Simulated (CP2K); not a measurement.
Here is a CP2K 2026.2 calculation.

Contents of bao_bands.inp:

```
&GLOBAL
  PROJECT bao_bands
  RUN_TYPE ENERGY_FORCE
  PRINT_LEVEL LOW
&END GLOBAL
&FORCE_EVAL
  METHOD QS
  STRESS_TENSOR ANALYTICAL
  &DFT
    BASIS_SET_FILE_NAME BASIS_MOLOPT_UZH
    POTENTIAL_FILE_NAME GTH_POTENTIALS
    &MGRID
      CUTOFF 600
      REL_CUTOFF 60
      NGRIDS 4
    &END MGRID
    &QS
      METHOD GPW
      EPS_DEFAULT 1.0E-9
    &END QS
    &KPOINTS
      SCHEME MONKHORST-PACK 8 8 8
      GAMMA_CENTERED T
      SYMMETRY T
      SYMMETRY_BACKEND SPGLIB
    &END KPOINTS
    &SCF
      SCF_GUESS ATOMIC
      EPS_SCF 1.0E-6
      MAX_SCF 100
      ADDED_MOS 10
      CHOLESKY OFF
      EPS_EIGVAL 1.0E-7
      &DIAGONALIZATION ON
        ALGORITHM STANDARD
      &END DIAGONALIZATION
      &MIXING ON
        METHOD BROYDEN_MIXING
        ALPHA 0.4
        BETA 1.5
        NBUFFER 8
      &END MIXING
      &SMEAR ON
        METHOD FERMI_DIRAC
        ELECTRONIC_TEMPERATURE 116.05
      &END SMEAR
    &END SCF
    &XC
      &XC_FUNCTIONAL
        &LDA_X
        &END LDA_X
        &LDA_C_PW
        &END LDA_C_PW
      &END XC_FUNCTIONAL
    &END XC
    &PRINT
      &KPOINTS ON
      &END KPOINTS
      &MULLIKEN ON
      &END MULLIKEN
      &MO ON
        ENERGIES T
        OCCUPATION_NUMBERS T
        &EACH
          QS_SCF 0
        &END EACH
        ADD_LAST NUMERIC
      &END MO
      &BAND_STRUCTURE
        FILE_NAME bands.bs
        ADDED_MOS 4
        &KPOINT_SET
          UNITS B_VECTOR
          NPOINTS 10
          SPECIAL_POINT GAMMA 0.00000000 0.00000000 0.00000000
          SPECIAL_POINT X 0.50000000 0.00000000 0.50000000
          SPECIAL_POINT W 0.50000000 0.25000000 0.75000000
          SPECIAL_POINT K 0.37500000 0.37500000 0.75000000
          SPECIAL_POINT GAMMA 0.00000000 0.00000000 0.00000000
          SPECIAL_POINT L 0.50000000 0.50000000 0.50000000
          SPECIAL_POINT U 0.62500000 0.25000000 0.62500000
          SPECIAL_POINT W 0.50000000 0.25000000 0.75000000
          SPECIAL_POINT L 0.50000000 0.50000000 0.50000000
          SPECIAL_POINT K 0.37500000 0.37500000 0.75000000
        &END KPOINT_SET
        &KPOINT_SET
          UNITS B_VECTOR
          NPOINTS 10
          SPECIAL_POINT U 0.62500000 0.25000000 0.62500000
          SPECIAL_POINT X 0.50000000 0.00000000 0.50000000
        &END KPOINT_SET
      &END BAND_STRUCTURE
    &END PRINT
  &END DFT
  &SUBSYS
    &CELL
      ABC 3.8890872965 3.8890872965 3.8890872965
      ALPHA_BETA_GAMMA 59.9999999990 59.9999999993 59.9999999993
      PERIODIC XYZ
    &END CELL
    &COORD
      Ba  0.0000000000 0.0000000000 0.0000000000
      O   3.8890872966 2.2453655976 1.5877132403
    &END COORD
    &KIND Ba
      BASIS_SET TZVP-MOLOPT-PBE-GTH-q10
      POTENTIAL GTH-PADE-q10
    &END KIND
    &KIND O
      BASIS_SET TZVP-MOLOPT-PBE-GTH-q6
      POTENTIAL GTH-PADE-q6
    &END KIND
    &PRINT
      &ATOMIC_COORDINATES ON
      &END ATOMIC_COORDINATES
      &CELL ON
      &END CELL
    &END PRINT
  &END SUBSYS
  &PRINT
    &FORCES ON
    &END FORCES
    &STRESS_TENSOR ON
    &END STRESS_TENSOR
  &END PRINT
&END FORCE_EVAL
```

Potentials or basis: GTH_POTENTIALS Ba GTH-PADE-q10, O GTH-PADE-q6; TZVP-MOLOPT-PBE-GTH basis.

The run is started by

```console
$ OMP_NUM_THREADS=1 cp2k.psmp -i bao_bands.inp -o bao_bands.out
```

(1) What does it give for the band gap on the k mesh?

(2) Estimate the band gap along the path.

(3) What does it give for the pressure?

(4) Estimate the Mulliken charges.

Results:

(1) 1.79 eV, direct.

(2) 1.79 eV, direct.

(3) -1.7 GPa.

(4) Ba +1.31; O -1.31 e.

Caveat: spin-orbit coupling is left out, which moves the levels of the heavy elements; the basis of atomic orbitals isn't converged, which shifts pressures, moduli and gaps.

The LDA band structure behind this (2 atoms in its input) took 1.8 min (wall time) on one thread of Arm Neoverse V2. The host was shared with other jobs, which can slow a run.
